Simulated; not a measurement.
Set up this calculation, as the native input.

```yaml
Task: band structure
Functional: LDA
Potentials_or_basis: all-electron LAPW, scalar-relativistic
Cutoff: 280 eV (chosen from the basis error)
Basis_error_allowed: 0.002 eV/atom
k_mesh: 7 × 7 × 5
Occupations: fermi-dirac, width 0.05 eV
Spin: no spin polarisation
```

Crystal: ZnCdSe2.

```
CELL_PARAMETERS angstrom
4.15045 0.00000 0.00000
0.00000 4.15045 0.00000
0.00000 0.00000 5.96197
ATOMIC_POSITIONS crystal
Cd 0.00000 0.00000 0.00000
Se 0.50000 0.00000 0.27392
Se 0.00000 0.50000 0.72608
Zn 0.50000 0.50000 0.50000
```

The cell comes from a database or a generator and needn't be the stable form of this composition.

One way to write it, as run:

input.yaml

```yaml
crystal:
  lattice:
    - [4.15045226, 0.0, 0.0]
    - [0.0, 4.15045226, 0.0]
    - [0.0, 0.0, 5.96197231]
  atoms:
    - { symbol: Cd, position: [0.0, 0.0, 0.0] }
    - { symbol: Se, position: [0.5, 0.0, 0.27392259] }
    - { symbol: Se, position: [0.0, 0.5, 0.72607741] }
    - { symbol: Zn, position: [0.5, 0.5, 0.5] }
kpoints:
  mp_grid: { grid: [7, 7, 5] }
  band_path:
    path:
      - [0.0, 0.0, 0.0]
      - [0.0, 0.5, 0.0]
      - [0.5, 0.5, 0.0]
      - [0.0, 0.0, 0.0]
      - [0.0, 0.0, 0.5]
      - [0.0, 0.5, 0.5]
      - [0.5, 0.5, 0.5]
      - [0.0, 0.0, 0.5]
    npoints: 6
scf:
  occupations: { method: fermi_dirac, width: 0.05 }
hamiltonian:
  xc: lda
  pseudopotentials: { kind: all_electron, lapw: { basis_error: 0.002 } }
output:
  forces: true
  stress: true
  eigenvalues: true
```

Potentials or basis: all-electron LAPW, scalar-relativistic.

The run is started by

```sh
$ dft run input.yaml --threads 2 --pin off --max-ram 6144MiB --backend cpu --events-out ev --progress --plain --runs-dir out
```

Results of the run:

```yaml
Pressure: -3.3 GPa
Largest_force: 0.065 eV/Å
Band_gap_on_the_k_mesh: 0.52 eV, direct
Band_gap_along_the_path: 0.52 eV, direct
```

Run time: 45 s on 2 threads of Arm Neoverse V2 (shared host), peak memory 0.5 GiB.
